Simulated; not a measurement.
**LiO under changes of volume**

One of the cells (7.608 Å³/atom); the others are scaled copies at fixed shape and fractional positions:

```
O Li
1.0
     2.67161    0.00000    0.00000
     0.00000    2.67161    0.00000
     0.00000    0.00000    2.13188
O Li
1 1
Direct
  0.50000 0.50000 0.50000
  0.00000 0.00000 0.00000
```

The cell comes from a database or a generator and needn't be the stable form of this composition.

```yaml
Program: an electronic-structure code
Functional: PBEsol
Potentials_or_basis: built-in PAW
Cutoff: "420 eV (not typed: the program's choice for these potentials)"
k_mesh: 10 × 10 × 12
Occupations: fermi-dirac, width 0.05 eV
Spin: no spin polarisation
```

```csv
volume (Å³/atom),energy over the lowest point (meV/atom),pressure (GPa)
7.152,0.00,0.2
7.304,0.98,-2.0
7.456,?,?
7.608,8.48,-5.6
7.760,14.61,-7.2
7.912,22.15,-8.5
8.065,30.93,-9.8
```

Task: What does the run at 7.456 Å³/atom give?

Result: Energy over the lowest point 3.83 meV/atom; pressure -3.9 GPa.

Worked out: A Birch-Murnaghan fit of order 3 (a polynomial in V^(-2/3)) to the other rows has its minimum at 7.16 Å³/atom with B0 = V·E''(V) = 106 GPa and B' = 4.3 at fixed shape and positions, which overstates the stiffness. It gives 3.87 meV/atom at 7.456 Å³/atom, against the run's 3.83, and -dE/dV = -4.0 GPa, against -3.9.

Energies are extrapolated to zero smearing.

Caveats: an odd number of electrons without spin polarisation forces a metal; a magnetic or distorted state may lie lower; the PAW data sets come from PBE, with cores solved anew for the run's functional, which leaves a small shift of forces and pressure.

Time and hardware: 7 timed runs behind this (PBEsol single point; inputs of 2 atoms) took 1 to 1.6 s of wall time each (median 1.4 s), on one thread of Intel Xeon at 2.3 GHz. Launch command: `dft run input.yaml --threads 1 --pin off --max-ram 3584MiB --backend cpu --events-out ev --progress --plain --runs-dir out`. The hosts were shared, so the times are rough. The program was a development build.
